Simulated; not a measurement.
ZrB, 2 atoms in the cell. The structure is cubic, space group Fm-3m (No. 225). The conventional cell has a = 4.650 Å, b = 4.650 Å, c = 4.650 Å, α = 90.00°, β = 90.00°, γ = 90.00°. Zr (site symmetry m-3m) has 6 B at 2.32 to 2.33 Å as nearest neighbours. B (site symmetry m-3m) has 6 Zr at 2.32 to 2.33 Å as nearest neighbours. 

* Program: an electronic-structure code
* Task: optical spectrum
* Functional: PBE
* Dispersion: D4
* Potentials or basis: all-electron LAPW, relativistic spinors
* Cutoff: 271 eV (chosen from the basis error)
* Basis error allowed: 0.0005 eV/atom
* k mesh: 8 × 8 × 8
* Occupations: gaussian, width 0.025 eV
* Spin: spin-orbit coupling, no magnetisation
* Hubbard terms: Zr d U = 3 eV
* Start of the occupations: auto
* Double counting: fll
* Hubbard projectors: atomic
* Optics k mesh: 12 × 12 × 12
* Broadening: 0.1 eV

Potentials or basis: all-electron LAPW, relativistic spinors.

Run with:

```sh
$ dft run input.yaml --threads 1 --pin off --max-ram 2560MiB --backend cpu --events-out ev --progress --plain --runs-dir out
```

Hardware: 1 thread of Intel(R) Xeon(R) 6975P-C (Granite Rapids), with other jobs on the host.

Question: Estimate the wall time of this run.

Answer: Wall time 3 min on 1 thread of Intel(R) Xeon(R) 6975P-C (Granite Rapids), on a shared host, peak memory 0.79 GiB. Counts: scf iterations 11, plane waves 259, k points 29, bands 44.
